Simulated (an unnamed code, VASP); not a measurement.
**One calculation of AlPt, two programs**

File INCAR:

```
SYSTEM = AlPt
  PREC = Accurate
  ENCUT = 520
  EDIFF = 1E-7
  ISMEAR = -1
  SIGMA = 0.05
  LREAL = .FALSE.
  LASPH = .TRUE.
  NELM = 80
  ALGO = Normal
  ISIF = 2
  LWAVE = .FALSE.
  LCHARG = .FALSE.
  GGA = PE
  NBANDS = 14
```

The input KPOINTS:

```
regular mesh
0
G
  9 9 9
  0 0 0
```

POSCAR

```
AlPt
1.0
    3.0707967439      0.0000000000      0.0000000000
    0.0000000000      3.0707967439      0.0000000000
    0.0000000000      0.0000000000      3.0707967439
Pt Al
1 1
Direct
    0.5000000000      0.5000000000      0.5000000000
    0.0000000000      0.0000000000      0.0000000000
```

The input input.yaml:

```yaml
crystal:
  lattice:
    - [3.0707967439, 0.0, 0.0]
    - [0.0, 3.0707967439, 0.0]
    - [0.0, 0.0, 3.0707967439]
  atoms:
    - { symbol: Pt, position: [0.5, 0.5, 0.5] }
    - { symbol: Al, position: [0.0, 0.0, 0.0] }
hamiltonian:
  xc: pbe
  pseudopotentials: { kind: paw }
kpoints:
  mp_grid: { grid: [9, 9, 9] }
scf:
  occupations: { method: fermi_dirac, width: 0.05 }
output:
  forces: true
  stress: true
  eigenvalues: true
```

Change from the starting cell: volume scaled by 0.98.

Alike in both runs: task single point; functional PBE; k mesh 9 × 9 × 9; occupations fermi-dirac, width 0.05 eV; no spin polarisation.

|  | VASP | unnamed code |
| --- | --- | --- |
| version | VASP 6.6.1 | unnamed code |
| potentials or method | VASP PAW PBE potentials, release 64 (Pt, Al) | unnamed-code PAW |
| plane-wave cutoff (eV) | 520 | 420 |
| valence electrons in the cell | 13 | 21 |

The unnamed code gave:

- gap on the k mesh at the Fermi level (eV): none
- pressure (GPa): 3.6

Q: What did VASP give for the same quantities?

A: gap on the k mesh at the Fermi level (eV): none; pressure (GPa): 3.5.

A gap of «none» marks a metal or a gap that the smearing closes. With one functional, cell and mesh, what is left measures potentials, basis and numerics. The two sets of potentials don't hold the same shells in valence.

The runs have no spin-orbit coupling, so splittings on Pt are missing.

How long it took:

|  | VASP | unnamed code |
| --- | --- | --- |
| wall time | not given | 0.98 s |
| run on | 1 core | 2 threads |
| processor | AMD EPYC 9R45 (Zen 5) | Intel Xeon at 2.7 GHz |
| launch command | `mpirun -np 1 vasp_std > vasp.out` | `dft run input.yaml --threads 2 --pin off --max-ram 5120MiB --backend cpu --events-out ev --progress --plain --runs-dir out` |

Each time is that of a single run on a host shared with other jobs, which can slow it. A run may also have computed things that aren't shown. The unnamed code was a development build.
